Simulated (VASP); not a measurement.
Write the native input for VASP 6.6.1 that does the following.

```yaml
Task: single point
Functional: PBE
Potentials_or_basis: VASP PAW PBE potentials, release 64 (Ag, I)
Cutoff: 520 eV
k_mesh: 8 × 8 × 8
Occupations: fermi-dirac, width 0.02 eV
Spin: no spin polarisation
Dipole_correction: no
Further_INCAR_settings: ALGO = Normal; EDIFF = 1e-07; NBANDS = 16
```

The structure of AgI lies in POSCAR:

```
AgI
1.0
    0.0000000000      3.0335000000      3.0335000000
    3.0335000000      0.0000000000      3.0335000000
    3.0335000000      3.0335000000      0.0000000000
Ag I
1 1
Direct
    0.0000000000      0.0000000000      0.0000000000
    0.5000000000      0.5000000000      0.5000000000
```

Measurements of this composition are mostly on another form, of space group No. 229.

These files were run (other wordings do the same):

INCAR

```
SYSTEM = AgI
  ALGO = Normal
  EDIFF = 1E-7
  ENCUT = 520
  GGA = PE
  ISIF = 2
  ISMEAR = -1
  LASPH = .True.
  LCHARG = .False.
  LREAL = .False.
  LWAVE = .False.
  NBANDS = 16
  NELM = 100
  PREC = Accurate
  SIGMA = 0.02
```

KPOINTS

```
k-points
0
Gamma
  8 8 8
  0 0 0
```

Potentials or basis: VASP PAW PBE potentials, release 64 (Ag, I).

Run with:

```bash
$ cat potpaw_PBE.64/Ag/POTCAR potpaw_PBE.64/I/POTCAR > POTCAR
$ mpirun -np 1 vasp_std > vasp.out
```

Results of the run:

```
Pressure               : 1.7 GPa
Band gap on the k mesh : 0.61 eV, indirect (least direct gap 2.44 eV)
```

Caveat: spin-orbit coupling is left out, which moves the levels of the heavy elements.

Wall time 12 s on 1 thread of AMD EPYC 9R45 96-Core Processor (Zen 5), with other jobs on the host, peak memory 0.16 GiB.
